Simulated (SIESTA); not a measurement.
Crystal: MnAu.

```
Au Mn
1.0
     3.20776    0.00000    0.00000
     0.00000    3.20776    0.00000
     0.00000    0.00000    3.20776
Au Mn
1 1
Direct
  0.00000 0.00000 0.00000
  0.50000 0.50000 0.50000
```

The cell comes from a database or a generator and needn't be the stable form of this composition.

Alike in all runs: program SIESTA 5.4.2; functional PBE; potentials or basis PseudoDojo 0.4 standard (PBE files); basis DZP (energy shift 0.003 Ry; two zetas on semicore shells); grid cutoff 800 Ry; energy shift 0.003 Ry; k mesh 8 × 8 × 8; occupations fermi-dirac, width 0.05 eV.

The same cell was started in several ways:

| start | free energy over the lowest (meV/atom) | net moment (μB) | site or absolute moments (μB) | gap |
| --- | --- | --- | --- | --- |
| collinear spin, ferromagnetic start of up to 4 μB; fixed moment 3 | 259.1 | 3.00 | Au -0.38; Mn +3.38 | - |
| collinear spin, ferromagnetic start of up to 4 μB; fixed moment 5 | 179.1 | 5.00 | Au +0.12; Mn +4.88 | - |
| collinear spin, ferromagnetic start of up to 4 μB; fixed moment 4 | 0.0 | 4.00 | Au -0.25; Mn +4.25 | - |
| collinear spin, ferromagnetic start of up to 4 μB; fixed moment 2 | 597.2 | 2.00 | Au -0.32; Mn +2.32 | - |
| collinear spin, ferromagnetic start of up to 4 μB; fixed moment 1 | 811.8 | 1.00 | Au -0.18; Mn +1.18 | - |
| collinear spin, ferromagnetic start of up to 4 μB; fixed moment 0 | 877.6 | 0.00 | - | - |

All polarised runs hold their moment fixed, so the table maps the energy against it. A still lower state may exist.

Caveats: the basis of atomic orbitals isn't converged, which shifts pressures, moduli and gaps; the total moment is fixed, so each spin has its own Fermi level; the moment is held away from its start (some runs); the starting moments collapsed, and a magnetic state may lie lower (some runs).

Run times: 6 timed runs behind this (PBE single point; inputs of 2 atoms) took 2.1 to 3.5 min of wall time each (median 2.6 min), on one thread of Intel Xeon Platinum 8259CL (Skylake/Cascade Lake). Launch command of the longest: `siesta MnAu.fdf > MnAu.out 2>&1`. The hosts were shared with other jobs.
